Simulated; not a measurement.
# Two structures of Nb$_{2}$C under several functionals

Plane-wave DFT with scalar-relativistic PAW potentials (420 eV, r2SCAN 500 eV). Each structure was relaxed within its symmetry at each level.
A. I4/mcm, 6 atoms in the computed cell, a = 5.518 Å, c = 5.155 Å; sites (symmetry × multiplicity) Nb m.2m × 8, C 422 × 4
B. P-3m1, 3 atoms in the computed cell, a = 3.138 Å, c = 4.989 Å; sites (symmetry × multiplicity) Nb 3m. × 2, C -3m. × 1
(cells at PBE)

Problem. Does the choice of functional change which is lower?

Solution.
```tsv
level	E(B) − E(A) (meV/atom)	V(A) (Å³/atom)	V(B) (Å³/atom)
PBE	-354	13.08	14.18
PBEsol	-321	12.72	13.81
r2SCAN	-386	13.02	14.12
```

No: at every level B is lower; the difference varies by 65 meV/atom between levels. Functionals that bind more strongly (LDA, PBEsol, a dispersion term) tend to favour the denser structure.

Time and hardware: 6 timed runs behind this (inputs of 3 to 6 atoms) took 21 s to 4.4 min of wall time each (median 84 s), on 1 to 2 threads of various AMD EPYC, Arm Neoverse and Intel Xeon processors (where recorded). Some hosts were shared with other jobs. The program was a development build.
